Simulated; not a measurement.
**HgF at several levels of theory**

One geometry, relaxed with PBE+D3(BJ), and single points on it; plane waves with PAW potentials, scalar-relativistic unless the row names spin-orbit coupling. No spin polarisation. Meshes are on the primitive cell of 4 atoms. Gaps are the least over mesh and band path; pressure is positive in compression. Smearing is Gaussian, 0.02 eV. Rows that don't name D3 lack it, which shows in their pressure.

Space group I4/mmm (No. 139). a = 3.749 Å, b = 3.749 Å, c = 10.945 Å, α = 90.00°, β = 90.00°, γ = 90.00°
```csv
atom,site,symmetry,x,y,z
Hg,4e,4mm,0.0000,0.0000,0.1165
F,4e,4mm,0.0000,0.0000,0.3134
```

```tsv
level	cutoff (eV)	k mesh	gap (eV)	pressure (GPa)	rough cost with bands (core-min)
PBE+D3(BJ)	420	10×10×10	1.73	0.0	1.5
```

Q: What do r2SCAN, PBE+D3(BJ) with spin-orbit coupling, PBEsol give on the same cell?

A:
```json
{"level": "r2SCAN", "cutoff (eV)": "500", "k mesh": "10×10×10", "gap (eV)": "1.98", "pressure (GPa)": "-1.8", "rough cost with bands (core-min)": "2.8"}
{"level": "PBE+D3(BJ) with spin-orbit coupling", "cutoff (eV)": "420", "k mesh": "10×10×10", "gap (eV)": "1.76", "pressure (GPa)": "-0.4", "rough cost with bands (core-min)": "3"}
{"level": "PBEsol", "cutoff (eV)": "420", "k mesh": "10×10×10", "gap (eV)": "1.70", "pressure (GPa)": "-2.3", "rough cost with bands (core-min)": "1.4"}
```

Spin-orbit coupling is left out except in a row that names it, which matters for the bands of heavy elements.